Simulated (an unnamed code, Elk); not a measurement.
Changing the Hamiltonian for BaS

```xyz
2
Lattice="0.0000 3.1938 3.1938 3.1938 0.0000 3.1938 3.1938 3.1938 0.0000" Properties=species:S:1:pos:R:3 pbc="T T T"
Ba    0.0000    0.0000    0.0000
S     3.1938    3.1938    3.1938
```

Atom numbers follow the list: Ba1, S2.

The cell is COD entry 9008600, as deposited and not checked against the literature; nothing was relaxed.

These are results of Elk 11.2.3 with local patches, DFT, PBE, all-electron APW+lo, Dirac cores, scalar-relativistic bands, not measurements.

The runs use a Γ-centred 7×7×7 k mesh, Fermi–Dirac smearing of 0.0136 eV, R·Kmax = 8 on the mean sphere radius, lmax = 10, no spin polarisation; local orbitals for empty d or f shells were added to the species files; the unnamed code's LAPW agrees with Elk's plain run of this crystal within 0.15 eV in the gap (where the two part, Elk's levels and gaps are left out).

Sphere radii are held at Ba 2.80, S 2.20 bohr in all runs.

```
                      run  gap on the k mesh (eV)  sphere charge Ba1 (e)  sphere charge S2 (e)
               base (PBE)                       ?                 53.684                14.535
           functional LDA                       ?                 53.679                14.503
TB-mBJ exchange potential                       ?                 53.702                14.631
```

**Question.** Fill in "gap on the k mesh (eV)" for the row "TB-mBJ exchange potential".

**Answer.** 3.28.

**Question.** Give the missing entry: row "functional LDA", column "gap on the k mesh (eV)".

**Answer.** 2.07.

**Question.** Fill in "gap on the k mesh (eV)" for the row "base (PBE)".

**Answer.** 2.27.

TB-mBJ is a potential without an energy functional, made for band gaps.

Wall times with 2 atoms in the input: unnamed code, 15 s, on one thread of Arm Neoverse processors. The times give a sense of scale. The hosts were shared with other jobs. The unnamed code was a development build.
